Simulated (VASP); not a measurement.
LaSi2:

```
CELL_PARAMETERS angstrom
-2.19417 2.19417 6.80508
2.19417 -2.19417 6.80508
2.19417 2.19417 -6.80508
ATOMIC_POSITIONS crystal
La 0.50000 0.50000 0.00000
La 0.25000 0.75000 0.50000
Si 0.83577 0.33577 0.50000
Si 0.08577 0.08577 0.00000
Si 0.66423 0.16423 0.50000
Si 0.91423 0.91423 0.00000
```

The cell is a database's computed one.

| Property | Result |
| --- | --- |
| Program | VASP 6.6.1 |
| Task | relaxation of cell and atoms |
| Functional | LDA |
| Potentials or basis | VASP PAW LDA potentials, release 64 (La, Si) |
| Cutoff | 600 eV |
| k mesh | 12 × 12 × 12 |
| Occupations | gaussian, width 0.1 eV |
| Spin | no spin polarisation |

At the start: pressure -4.3 GPa; volume 21.84 Å³/atom.

How do energy, volume and symmetry change on relaxing?

Over 10 steps the energy falls by 20.7 meV/atom and the volume is 20.59 Å³/atom (-5.7 %); space group I4_1/amd (No. 141, to 0.05 Å).

Step by step:
```csv
step,energy change (eV),largest force (eV/Å),pressure (GPa),volume (Å³)
1,0.0000,0.0103,-4.27,131.05
2,-0.0690,0.0233,3.08,120.32
3,-0.1010,0.0080,0.16,124.01
4,-0.1130,0.1108,0.10,123.79
5,-0.1172,0.2429,0.15,123.38
6,-0.1179,0.2153,0.12,123.48
7,-0.1241,0.0457,-0.09,123.68
8,-0.1243,0.0096,-0.13,123.72
9,-0.1243,0.0071,0.15,123.35
10,-0.1244,0.0015,0.00,123.54
```

Final structure:
```
CELL_PARAMETERS angstrom
-2.11730 2.11730 6.88927
2.11730 -2.11730 6.88927
2.11730 2.11730 -6.88927
ATOMIC_POSITIONS crystal
La 0.50000 0.50000 0.00000
La 0.25000 0.75000 0.50000
Si 0.83461 0.33461 0.50000
Si 0.08461 0.08461 0.00000
Si 0.66539 0.16539 0.50000
Si 0.91539 0.91539 0.00000
```

Run time: the LDA cell relaxation behind this (6 atoms in its input) took 2.7 h on one MPI rank of Intel Xeon Platinum 8175M (Skylake/Cascade Lake). Command: `mpirun -np 1 vasp_std > vasp.out`. The host was shared with other jobs, which can slow a run.
